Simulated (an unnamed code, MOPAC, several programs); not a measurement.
Energy against volume for Ba2LaNbO6 (from a published structure), at fixed shape and fractional coordinates, computed by several methods (PBE and r2SCAN, where shown, with plane waves in the unnamed code); the cell shown is that of r2SCAN. With free coordinates or axes held, a curve is too stiff, and on another method's shape its minimum isn't the method's own volume. It is monoclinic, C2/m (No. 12); a = 10.528 Å, b = 6.092 Å, c = 6.171 Å, β = 125.1° in the conventional setting, 16.19 Å³ an atom. Ba has 12 O at 2.69–3.49 Å; La has 6 O at 2.39 Å; Nb has 6 O at 2.00–2.01 Å; O has 1 Nb at 2.00 Å and 1 La at 2.39 Å and 4 Ba at 2.69–3.49 Å; O has 1 Nb at 2.01 Å and 1 La at 2.39 Å and 4 Ba at 2.78–3.39 Å. Computed at 0 K without zero-point motion; spin polarisation is off. Energies count from each curve's lowest point; fits are third-order Birch-Murnaghan.

```
CELL_PARAMETERS angstrom
5.32993 -3.04622 -0.05234
5.32993 3.04622 -0.05234
-3.58851 0.00000 5.02007
ATOMIC_POSITIONS crystal
Ba 0.75222 0.75222 0.24504
Ba 0.24778 0.24778 0.75496
La 0.00000 0.00000 0.00000
Nb 0.50000 0.50000 0.50000
O 0.72624 0.72624 0.65370
O 0.27376 0.27376 0.34630
O 0.22845 0.69109 0.23481
O 0.30891 0.77155 0.76519
O 0.77155 0.30891 0.76519
O 0.69109 0.22845 0.23481
```

PM7 (MOPAC), on the shape of the cell shown, as a cluster of 80 atoms at the zone centre:
```csv
V (Å³/atom),E (meV/atom)
14.244,158.37
15.216,18.17
16.187,0.00
17.158,48.17
18.129,163.75
```
The points scatter about a smooth fit, so no fit is quoted.

PBE, on the shape of its own relaxed cell:
```
V (Å³/atom)  E (meV/atom)
     15.433         27.05
     15.926          6.40
     16.419          0.00
     16.911          5.68
     17.404         21.69
```
V₀ = 16.42 Å³ an atom and B₀ = 131 GPa.

light PBE (260 eV, its own mesh), on the shape of the cell shown:

| V (Å³/atom) | E (meV/atom) |
| --- | --- |
| 14.892 | 67.99 |
| 15.539 | 16.45 |
| 16.187 | 22.12 |
| 16.834 | 0.65 |
| 17.482 | 0.00 |
| 18.129 | 55.58 |

The points scatter about a smooth fit, as a low cutoff and a light mesh can make them, so no fit is quoted.

r2SCAN, on the shape of its own relaxed cell:
```tsv
V (Å³/atom)	E (meV/atom)
15.216	29.06
15.701	6.89
16.187	0.00
16.672	6.13
17.158	23.35
```
V₀ = 16.19 Å³ an atom and B₀ = 143 GPa.

Wall times, where recorded: PBE single point in the unnamed code (11 runs, 10 atoms), 1.1 to 8 s each on 2 threads; r2SCAN single point in the unnamed code (5 runs, 10 atoms), 15 to 17 s each on 2 threads. They ran on Arm Neoverse V2. Each time covers all that its run computed. The hosts were shared, so the times are rough. The unnamed code was a development build.
